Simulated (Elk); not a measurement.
## NaI under changes of volume

One of the cells (33.899 Å³/atom); the others are scaled copies at fixed shape and fractional positions:

```xyz
2
Lattice="0.0000 3.2364 3.2364 3.2364 0.0000 3.2364 3.2364 3.2364 0.0000" Properties=species:S:1:pos:R:3 pbc="T T T"
I     3.2364    3.2364    3.2364
Na    0.0000    0.0000    0.0000
```

```yaml
Program: Elk 11.2.3 (patched build)
Functional: LDA
Potentials_or_basis: APW+lo converged
rgkmax: 10
k_mesh: 7 × 7 × 7
Occupations: fermi-dirac, width 0.05 eV
Spin: no spin polarisation
```

| volume (Å³/atom) | energy over the lowest point (meV/atom) | gap on the mesh (eV) |
| --- | --- | --- |
| 31.865 | 0.00 | 3.50 |
| 32.543 | 3.80 | 3.44 |
| 33.221 | 8.97 | 3.38 |
| 33.899 | 15.34 | 3.33 |
| 34.577 | ? | ? |
| 35.255 | 31.10 | 3.23 |
| 35.933 | 40.27 | 3.19 |

**Question.** What does the run at 34.577 Å³/atom give?

**Answer.** Energy over the lowest point 22.78 meV/atom; gap on the mesh 3.28 eV.

Worked out: A Birch-Murnaghan fit of order 3 (a polynomial in V^(-2/3)) to the other rows has no minimum within the range. It gives 22.76 meV/atom at 34.577 Å³/atom, against the run's 22.78. A straight line through the other rows of the gap, of slope -2.58 eV per unit of ln V (its deformation potential), gives 3.28 eV, against the run's 3.28.

Energies are extrapolated to zero smearing.

Caveats: spin-orbit coupling is left out, which moves the levels of the heavy elements; some core charge leaks from the spheres.

Run times: 7 timed runs behind this (LDA equation of state; inputs of 2 atoms) took 25 to 30 s of wall time each (median 27 s), on 4 threads of Arm Neoverse V1. Launch command: `OMP_NUM_THREADS=4 elk`. The hosts were shared, so the times are rough.
